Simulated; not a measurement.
The system is K2NiO2.

```xyz
5
Lattice="-1.9764 1.9764 6.4192 1.9764 -1.9764 6.4192 1.9764 1.9764 -6.4192" Properties=species:S:1:pos:R:3 pbc="T T T"
Ni    0.0000    0.0000    0.0000
K     0.0000    0.0000    4.3984
K     0.0000    0.0000    8.4400
O     0.0000    0.0000    1.6870
O     0.0000    0.0000   11.1514
```

- Program: an electronic-structure code
- Task: single point
- Functional: PBE
- Potentials or basis: built-in PAW
- Cutoff: 420 eV (not typed: the program's choice for these potentials)
- k mesh: 9 × 9 × 9
- Occupations: fermi-dirac, width 0.05 eV
- Spin: collinear spin, ferromagnetic start
- Starting moments: [1.0, 0.0, 0.0, 0.0, 0.0] μB

On this cell: pressure 1.4 GPa; largest force 0.455 eV/Å; net moment 2.00 μB per cell; site moments Ni +1.19; K +0.00; O +0.30 μB; band gap on the k mesh 0.87 eV, indirect (least direct gap 1.00 eV).

The same run follows on a disturbed copy (atoms moved at random, drawn with an rms of 0.05 Å):

```xyz
5
Lattice="-1.9764 1.9764 6.4192 1.9764 -1.9764 6.4192 1.9764 1.9764 -6.4192" Properties=species:S:1:pos:R:3 pbc="T T T"
Ni    0.0276   -0.0003    0.0246
K    -0.0219    0.0584    4.4415
K    -0.0014    0.0286    8.4229
O    -0.0075   -0.0291    1.7389
O     0.0144    0.0209   11.1612
```

Problem. What does the disturbed cell give?

Solution. The energy moves by -0.9 meV/atom; pressure 0.4 GPa; largest force 0.404 eV/Å; net moment 2.00 μB per cell; site moments Ni +1.19; K +0.00; O +0.30 μB; band gap on the k mesh 0.86 eV, indirect (least direct gap 0.98 eV).

Forces on the atoms (eV/Å):
```
Ni  -0.128  0.039  0.282
K    0.068 -0.078  0.093
K    0.008 -0.062 -0.051
O    0.052  0.074 -0.394
O    0.000  0.028  0.071
```

Stress tensor (GPa, compression positive):
```
 0.97 -0.03  0.00
-0.03  0.96  0.01
 0.00  0.01 -0.57
```

Caveats: odd divisions of the mesh miss points on the zone boundary, where band edges often lie, so the gap on the mesh can be too wide; a cell with one magnetic atom can't hold antiferromagnetic order, which such compounds often take.

A k mesh can miss the band edges.

Of two timed runs behind this (PBE single point; inputs of 5 atoms), the shorter took 25 s of wall time and the longer 3.7 min, on 2 threads of Intel Xeon at 2.7 GHz. Launch command: `dft run input.yaml --threads 2 --pin off --max-ram 5120MiB --backend cpu --events-out ev --progress --plain --runs-dir out`. The hosts were shared, so the times are rough. The program was a development build.
